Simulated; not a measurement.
# Convergence test, SiO2

Theory: DFT PBE, scalar-relativistic, plane waves, PAW.

```
Si O
1.0
     4.25738   -2.45850    0.00000
     4.25738    2.45850    0.00000
     0.00000    0.00000    5.40700
Si O
3 6
Direct
  0.47010 0.00000 0.16670
  0.52995 0.47005 0.50000
  0.00000 0.52990 0.83330
  0.26710 0.58610 0.71470
  0.85360 0.41370 0.61930
  0.58630 0.14640 0.38070
  0.14600 0.26790 0.04930
  0.41390 0.73290 0.28530
  0.73210 0.85400 0.95070
```

* Γ-centred k-mesh: 6×6×4
* occupation rule: Gaussian smearing, 0.02 eV
* spin treatment: unpolarised
* valence charge of the PAW sets: Si 4, O 6

The atoms stay fixed while the plane-wave cutoff is varied. ΔE is the energy extrapolated to zero smearing, less that of the reference run (850 eV). The cell isn't necessarily relaxed at this level. Pressure is positive in compression and holds a correction for the finite cutoff (Pulay stress).

Times are rough; the reference took 45 s on 2 threads of Intel(R) Xeon(R) Processor @ 2.50GHz (Skylake/Cascade Lake), with other jobs on the host, peak memory 0.73 GiB.

One run gave ΔE = 4581 meV/atom and P = 9.52 GPa. Which plane-wave cutoff did it use, of 150, 200, 250, 300, 350, 380, 420, 460, 520, 600, 700?

200 eV. All runs:

| cutoff (eV) | ΔE (meV/atom) | P (GPa) | largest change of a force component (eV/Å) | gap on mesh (eV) | plane waves at Γ | wall time (s) |
| --- | --- | --- | --- | --- | --- | --- |
| 150 | 13094 | -12.35 | 0.486 | 4.426 | 455 | 5.1 |
| 200 | 4581 | 9.52 | 0.310 | 5.157 | 733 | 6 |
| 250 | 1263 | 9.85 | 0.220 | 5.789 | 1009 | 7.4 |
| 300 | 307 | 6.79 | 0.014 | 5.928 | 1305 | 8 |
| 350 | 63.7 | 6.90 | 0.004 | 5.972 | 1667 | 10 |
| 380 | 21.3 | 6.97 | 0.002 | 5.980 | 1895 | 12 |
| 420 | 4.38 | 6.99 | 0.000 | 5.989 | 2209 | 16 |
| 460 | 1.33 | 7.01 | 0.001 | 5.990 | 2569 | 15 |
| 520 | 1.01 | 7.01 | 0.001 | 5.990 | 3039 | 16 |
| 600 | 0.51 | 7.00 | 0.000 | 5.990 | 3753 | 19 |
| 700 | 0.25 | 7.00 | 0.000 | 5.990 | 4775 | 24 |
| 850 | 0.00 | 7.00 | 0.000 | 5.990 | 6367 | 45 |